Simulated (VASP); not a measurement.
# ZrAl (Cmcm) in VASP: single point with r2SCAN

Aim: the single point of ZrAl with r2SCAN.

Program: VASP 6.6.1. These are calculated values, not measurements. Logs are shortened: lines on timing, memory, paths and dates and some standing lists are left out, and cuts for length are marked.

## (1) Starting point

It takes space group Cmcm (No. 63, orthorhombic). The conventional cell has a = 3.379 Å, b = 10.896 Å, c = 4.263 Å, α = 90.00°, β = 90.00°, γ = 90.00°. Zr (site symmetry m2m) has 7 Al at 2.88 to 3.03 Å as nearest neighbours. Al (site symmetry m2m) has 2 Al at 2.64 Å and 7 Zr at 2.88 to 3.03 Å as nearest neighbours.

The cell comes from a database or a generator and needn't be the stable form of this composition.

## (2) Single point, r2SCAN

The input, POSCAR:

```
ZrAl
1.0
    1.6893391138     -5.4478354898      0.0000000000
    1.6893391138      5.4478354898      0.0000000000
    0.0000000000      0.0000000000      4.2631054700
Zr Al
2 2
Direct
    0.1593213400      0.8406786600      0.7500000000
    0.8406786600      0.1593213400      0.2500000000
    0.4287225200      0.5712774800      0.7500000000
    0.5712774800      0.4287225200      0.2500000000
```

The input, INCAR.step1:

```
  PREC = Accurate
  ENCUT = 520
  ISMEAR = 0
  SIGMA = 0.1
  LREAL = F
  LASPH = T
  NELM = 100
  NBANDS = 23
  GGA = PE
  ALGO = Normal
  EDIFF = 1E-4
  LWAVE = T
  LCHARG = F
```

The input, INCAR.step2:

```
  PREC = Accurate
  ENCUT = 520
  EDIFF = 1E-6
  ISMEAR = 0
  SIGMA = 0.1
  LREAL = F
  LASPH = T
  NELM = 100
  ALGO = Normal
  ISIF = 2
  LWAVE = F
  LCHARG = F
  METAGGA = R2SCAN
  LMIXTAU = T
  NBANDS = 23
  ISTART = 1
```

The input, KPOINTS:

```
Automatic mesh
0
Gamma
  8 8 6
```

Potentials or basis: VASP PAW PBE potentials, release 64 (Zr_sv, Al).

On the command line:

```sh
$ cat potpaw_PBE.64/Zr_sv/POTCAR potpaw_PBE.64/Al/POTCAR > POTCAR
$ cp INCAR.step1 INCAR
$ mpirun -np 1 vasp_std > vasp.out
$ cp INCAR.step2 INCAR
$ mpirun -np 1 vasp_std > vasp.out
```

OUTCAR:

```text
PREC = Accurate
   ENCUT = 520
   EDIFF = 1E-6
   ISMEAR = 0
   LREAL = F
   LASPH = T
   NELM = 100
   ISIF = 2
   METAGGA = R2SCAN
   ISTART = 1

 ion  position               nearest neighbor table
   1  0.159  0.841  0.750-   4 2.88   4 2.88   4 2.88   4 2.88   3 2.94   3 3.03   3 3.03   2 3.36
                             2 3.36   2 3.36   2 3.36
   2  0.841  0.159  0.250-   3 2.88   3 2.88   3 2.88   3 2.88   4 2.94   4 3.03   4 3.03   1 3.36
                             1 3.36   1 3.36   1 3.36
   3  0.429  0.571  0.750-   4 2.64   4 2.64   2 2.88   2 2.88   2 2.88   2 2.88   1 2.94   1 3.03
                             1 3.03
   4  0.571  0.429  0.250-   3 2.64   3 2.64   1 2.88   1 2.88   1 2.88   1 2.88   2 2.94   2 3.03
                             2 3.03

  LATTYP: Found a base centered orthorhombic cell.
 ALAT       =     3.3786782276
 B/A-ratio  =     3.2248323888
 C/A-ratio  =     1.2617672305

  Lattice vectors:

 A1 = (   1.6893391138,  -5.4478354898,   0.0000000000)
 A2 = (   1.6893391138,   5.4478354898,   0.0000000000)
 A3 = (   0.0000000000,   0.0000000000,   4.2631054700)

Analysis of symmetry for initial positions (statically):
=====================================================================
 Subroutine PRICEL returns:
 Original cell was already a primitive cell.

 Routine SETGRP: Setting up the symmetry group for a
 base centered orthorhombic supercell.

 Subroutine GETGRP returns: Found  8 space group operations
 (whereof  4 operations were pure point group operations)
 out of a pool of  8 trial point group operations.

The static configuration has the point symmetry C_2h.
 The point group associated with its full space group is D_2h.

Analysis of symmetry for dynamics (positions and initial velocities):
=====================================================================
 Subroutine PRICEL returns:
 Original cell was already a primitive cell.

 Routine SETGRP: Setting up the symmetry group for a
 base centered orthorhombic supercell.

 Subroutine GETGRP returns: Found  8 space group operations
 (whereof  4 operations were pure point group operations)
 out of a pool of  8 trial point group operations.

The dynamic configuration has the point symmetry C_2h.
 The point group associated with its full space group is D_2h.

 Subroutine INISYM returns: Found  8 space group operations
 (whereof  4 operations are pure point group operations),
 and found     1 'primitive' translations

----------------------------------------------------------------------------------------

                                     Primitive cell

  volume of cell :      78.4688

  direct lattice vectors                    reciprocal lattice vectors
     1.689339114 -5.447835490  0.000000000     0.295973731 -0.091779570  0.000000000
     1.689339114  5.447835490  0.000000000     0.295973731  0.091779570  0.000000000
     0.000000000  0.000000000  4.263105470     0.000000000  0.000000000  0.234570786

  length of vectors
     5.703751236  5.703751236  4.263105470     0.309877296  0.309877296  0.234570786

  position of ions in fractional coordinates (direct lattice)
     0.159321340  0.840678660  0.750000000
     0.840678660  0.159321340  0.250000000
     0.428722520  0.571277480  0.750000000
     0.571277480  0.428722520  0.250000000

  ion indices of the primitive-cell ions
   primitive index   ion index
                 1           1
                 2           2
                 3           3
                 4           4

----------------------------------------------------------------------------------------

 KPOINTS: Automatic mesh

Automatic generation of k-mesh.
 Grid dimensions read from file:
 generate k-points for:    8    8    6

 Generating k-lattice:

  Cartesian coordinates                     Fractional coordinates (reciprocal lattice)
     0.036996716 -0.011472446  0.000000000     0.125000000  0.000000000  0.000000000
     0.036996716  0.011472446  0.000000000     0.000000000  0.125000000  0.000000000
     0.000000000  0.000000000  0.039095131     0.000000000  0.000000000  0.166666667

  Length of vectors
     0.038734662  0.038734662  0.039095131

  Shift w.r.t. Gamma in fractional coordinates (k-lattice)
     0.000000000  0.000000000  0.000000000

 Subroutine IBZKPT returns following result:
 ===========================================

 Found     84 irreducible k-points:

 Following reciprocal coordinates:
            Coordinates               Weight
  0.000000  0.000000  0.000000      1.000000
  0.125000  0.000000  0.000000      4.000000
  0.250000  0.000000  0.000000      4.000000
  0.375000  0.000000  0.000000      4.000000
  0.500000  0.000000  0.000000      2.000000
  0.125000  0.125000  0.000000      2.000000
[... 16 lines left out ...]
  0.125000  0.000000  0.166667      8.000000
  0.250000  0.000000  0.166667      8.000000
 [... further k-points ...]
   k-points           NKPTS =     84   k-points in BZ     NKDIM =     84   number of bands    NBANDS=     23
   number of dos      NEDOS =    301   number of ions     NIONS =      4
   total plane-waves  NPLWV =  56448
   dimension x,y,z NGX =    42 NGY =   42 NGZ =   32
   dimension x,y,z NGXF=    84 NGYF=   84 NGZF=   64
   ions per type =               2   2
   NGX,Y,Z   is equivalent  to a cutoff of  12.24, 12.24, 12.48 a.u.
   NGXF,Y,Z  is equivalent  to a cutoff of  24.48, 24.48, 24.96 a.u.
 SYSTEM =  unknown system
   PREC   = accura    normal or accurate (medium, high low for compatibility)
   ISTART =      1    job   : 0-new  1-cont  2-samecut
   ICHARG =      0    charge: 1-file 2-atom 10-const
   ISPIN  =      1    spin polarized calculation?
   LNONCOLLINEAR =      F non collinear calculations
   LSORBIT =      F    spin-orbit coupling
   LASPH  =      T    aspherical Exc in radial PAW
   ENCUT  =  520.0 eV  38.22 Ry    6.18 a.u.  10.61 10.61  7.93*2*pi/ulx,y,z
   NELM   =    100;   NELMIN=  2; NELMDL=  0     # of ELM steps
   EDIFF  = 0.1E-05   stopping-criterion for ELM
   LREAL  =      F    real-space projection
   EDIFFG = 0.1E-04   stopping-criterion for IOM
   NSW    =      0    number of steps for IOM
   IBRION =     -1    ionic relax: 0-MD 1-quasi-New 2-CG
   NFREE  =      0    steps in history (QN), initial steepest desc. (CG)
   ISIF   =      2    stress and relaxation
   ISYM   =      2    0-nonsym 1-usesym 2-fastsym
   POTIM  = 0.5000    time-step for ionic-motion
   TEBEG  =    0.0;   TEEND  =   0.0 temperature during run
   PSTRESS=    0.0 pullay stress
   NELECT =      30.0000    total number of electrons
   NUPDOWN=      -1.0000    fix difference up-down
   EMIN   =  10.00;   EMAX   =-10.00  energy-range for DOS
   EFERMI =   0.00;   METHOD = LEGACY
   ISMEAR =     0;   SIGMA  =   0.10  broadening in eV -4-tet -1-fermi 0-gaus
   EFERMI_NEDOS =   21; number of points for ismear=-14 and -15
   IALGO  =     38    algorithm
   IMIX   =      4    mixing-type and parameters
     AMIX     =   0.40;   BMIX     =  1.00
     AMIX_MAG =   1.60;   BMIX_MAG =  1.00
  volume/ion in A,a.u.               =      19.62       132.38
  Fermi-wavevector in a.u.,A,eV,Ry     =   1.188182  2.245338 19.208383  1.411776
  Thomas-Fermi vector in A             =   2.324317
   LORBIT       =      0    0 simple, 1 ext, 2 COOP (PROOUT), +10 PAW based schemes
   METAGGA = R2SCAN    functional components
   LHFCALC =     F    Hartree Fock is set to
   AEXX    =    0.0000 exact exchange contribution
   IVDW    =     0    specifies the selected vdW correction
   LEPSILON=     F    determine dielectric tensor
   LRPA    =     F    only Hartree local field effects (RPA)
 non-spin polarized calculation
 Gauss-broadening in eV      SIGMA  =   0.10
  energy-cutoff  :      520.00
  volume of cell :       78.47
 maximum number of plane-waves:      2138
   NGX = 21   NGY = 21   NGZ = 15

 number of electron      30.0000000 magnetization

 Free energy of the ion-electron system (eV)
  ---------------------------------------------------
  ext. energy  EPLUGINS =         0.00000000
  ---------------------------------------------------
  free energy    TOTEN  =       -61.10007948 eV

  energy without entropy =      -61.09124900  energy(sigma->0) =      -61.09566424

 E-fermi :   8.1389     XC(G=0): -11.5638

 val. band max:        8.1139039572   @ k =   0.3750   0.3750   0.0000
 cond. band min:       8.1434952745   @ k =   0.3750   0.0000   0.0000
 fundamental gap:      0.0295913172
 Fermi energy:         8.1389145466

 k-point     1 :       0.0000    0.0000    0.0000
  band No.  band energies     occupation
      1     -42.0769      2.00000
      2     -42.0180      2.00000
      3     -19.5629      2.00000
      4     -19.5386      2.00000
      5     -19.3199      2.00000
      6     -19.3108      2.00000
[... 15 lines left out ...]
     22      11.6940      0.00000
     23      13.0980      0.00000

 k-point     2 :       0.1250    0.0000    0.0000
  band No.  band energies     occupation
      1     -42.0707      2.00000
      2     -42.0163      2.00000
      3     -19.5479      2.00000
      4     -19.5286      2.00000
      5     -19.3434      2.00000
      6     -19.3233      2.00000
[... 15 lines left out ...]
     22      12.2698      0.00000
     23      13.2966      0.00000

 k-point     3 :       0.2500    0.0000    0.0000
  band No.  band energies     occupation
      1     -42.0547      2.00000
      2     -42.0130      2.00000
      3     -19.5135      2.00000
      4     -19.5078      2.00000
      5     -19.4412      2.00000
      6     -19.3354      2.00000
[... 15 lines left out ...]
     22      13.0274      0.00000
     23      13.7263      0.00000

 k-point     4 :       0.3750    0.0000    0.0000
  band No.  band energies     occupation
      1     -42.0355      2.00000
      2     -42.0129      2.00000
      3     -19.5460      2.00000
      4     -19.5387      2.00000
      5     -19.4545      2.00000
      6     -19.3606      2.00000
[... 15 lines left out ...]
     22      13.5050      0.00000
     23      13.5959      0.00000

 k-point     5 :       0.5000    0.0000    0.0000
  band No.  band energies     occupation
      1     -42.0214      2.00000
      2     -42.0190      2.00000
      3     -19.5805      2.00000
      4     -19.5791      2.00000
      5     -19.4078      2.00000
      6     -19.3956      2.00000
[... 15 lines left out ...]
     22      13.3475      0.00000
     23      13.5092      0.00000

 k-point     6 :       0.1250    0.1250    0.0000
  band No.  band energies     occupation
      1     -42.0550      2.00000
      2     -42.0127      2.00000
      3     -19.5173      2.00000
      4     -19.5095      2.00000
      5     -19.4382      2.00000
      6     -19.3337      2.00000
[... 15 lines left out ...]
     22      12.8819      0.00000
     23      13.6054      0.00000

 k-point     7 :       0.2500    0.1250    0.0000
  band No.  band energies     occupation
      1     -42.0361      2.00000
      2     -42.0123      2.00000
      3     -19.5469      2.00000
      4     -19.5376      2.00000
      5     -19.4575      2.00000
      6     -19.3575      2.00000
[... 353 lines left out ...]
     22      12.8197      0.00000
     23      13.3509      0.00000

 k-point    21 :       0.5000    0.5000    0.0000
  band No.  band energies     occupation
      1     -42.0742      2.00000
      2     -42.0207      2.00000
      3     -19.5497      2.00000
      4     -19.4944      2.00000
      5     -19.3624      2.00000
      6     -19.3337      2.00000
[... 15 lines left out ...]
     22      12.9877      0.00000
     23      13.1113      0.00000

 k-point    22 :       0.0000    0.0000    0.1667
  band No.  band energies     occupation
      1     -42.0726      2.00000
      2     -42.0217      2.00000
      3     -19.5736      2.00000
      4     -19.5426      2.00000
      5     -19.3263      2.00000
      6     -19.3080      2.00000
[... 15 lines left out ...]
     22      11.6930      0.00000
     23      13.5946      0.00000

 k-point    23 :       0.1250    0.0000    0.1667
  band No.  band energies     occupation
      1     -42.0667      2.00000
      2     -42.0196      2.00000
      3     -19.5597      2.00000
      4     -19.5316      2.00000
      5     -19.3407      2.00000
      6     -19.3279      2.00000
[... 15 lines left out ...]
     22      12.7141      0.00000
     23      13.8325      0.00000

 k-point    24 :       0.2500    0.0000    0.1667
  band No.  band energies     occupation
      1     -42.0516      2.00000
      2     -42.0155      2.00000
      3     -19.5270      2.00000
      4     -19.5116      2.00000
      5     -19.4313      2.00000
      6     -19.3466      2.00000
[... 15 lines left out ...]
     22      13.2968      0.00000
     23      13.8706      0.00000

 [... further k-points ...]

------------------------ aborting loop because EDIFF is reached ----------------------------------------

  FORCE on cell =-STRESS in cart. coord.  units (eV):
  Direction    XX          YY          ZZ          XY          YZ          ZX
  --------------------------------------------------------------------------------------
  -------------------------------------------------------------------------------------
  Total       -0.3438527      0.1148201      0.1863061      0.0000000      0.0000000      0.0000000
  in kB       -7.0207930      2.3444004      3.8040023      0.0000000      0.0000000      0.0000000
  external PRESSURE =      -0.2907968 kB  Pullay stress =       0.0000000 kB

 VOLUME and BASIS-vectors are now :
 -----------------------------------------------------------------------------
  energy-cutoff  :      520.00
  volume of cell :       78.47
      direct lattice vectors                 reciprocal lattice vectors
     1.689339114 -5.447835490  0.000000000     0.295973731 -0.091779570  0.000000000
     1.689339114  5.447835490  0.000000000     0.295973731  0.091779570  0.000000000
     0.000000000  0.000000000  4.263105470     0.000000000  0.000000000  0.234570786

 POSITION                                       TOTAL-FORCE (eV/Angst)
 -----------------------------------------------------------------------------------
      1.68934      3.71192      3.19733         0.000000      0.015490      0.000000
      1.68934     -3.71192      1.06578         0.000000     -0.015490     -0.000000
      1.68934      0.77662      3.19733         0.000000      0.001016      0.000000
      1.68934     -0.77662      1.06578         0.000000     -0.001016     -0.000000
 -----------------------------------------------------------------------------------
    total drift:                                0.000000      0.000000      0.000000

  FREE ENERGIE OF THE ION-ELECTRON SYSTEM (eV)
  ---------------------------------------------------
  free  energy   TOTEN  =       -61.1000794822 eV

  energy  without entropy=      -61.0912490020  energy(sigma->0) =      -61.09566424
```

Run time: 8.3 min. Hardware: 1 thread of Intel Xeon Platinum 8488C (Sapphire Rapids), shared host; peak memory 0.32 GiB.

What came out:

| Item | Value |
| --- | --- |
| Free energy | -61.1001 eV |
| Pressure | 0.0 GPa |
| Largest force | 0.015 eV/Å |
| Band gap on the k mesh | none (metal or under the smearing width) |

Forces on the atoms (eV/Å):
```
Zr   0.000  0.015  0.000
Zr   0.000 -0.015  0.000
Al   0.000  0.001  0.000
Al   0.000 -0.001  0.000
```

Stress tensor (GPa, compression positive):
```
-0.70  0.00  0.00
 0.00  0.23  0.00
 0.00  0.00  0.38
```

Levels at points of the mesh, in eV from the Fermi level:
| k point | band 11 | band 12 | band 13 | band 14 | band 15 | band 16 | band 17 | band 18 | band 19 | band 20 |
| --- | --- | --- | --- | --- | --- | --- | --- | --- | --- | --- |
| (0.00, 0.00, 0.00) | -2.30 | -1.81 | -1.62 | 0.04 | 1.14 | 1.54 | 1.93 | 2.20 | 2.51 | 2.79 |
| (0.50, 0.00, 0.00) | -2.53 | -1.94 | -1.87 | -1.03 | -0.41 | -0.40 | 1.13 | 1.48 | 2.46 | 4.48 |
| (0.50, 0.50, 0.00) | -2.27 | -1.81 | -1.42 | -0.72 | 0.84 | 1.52 | 1.96 | 2.09 | 3.45 | 3.56 |
| (0.00, 0.00, 0.50) | -2.32 | -2.32 | -1.10 | -1.10 | 0.87 | 0.87 | 1.99 | 1.99 | 2.99 | 2.99 |
| (0.50, 0.00, 0.50) | -2.39 | -2.39 | -1.93 | -1.93 | -0.29 | -0.29 | 2.64 | 2.64 | 3.46 | 3.46 |
| (0.50, 0.50, 0.50) | -3.50 | -3.50 | -0.25 | -0.25 | 1.44 | 1.44 | 1.59 | 1.59 | 2.55 | 2.55 |

Caveat: the PAW data sets were made with another functional, which shifts forces and pressure a little.
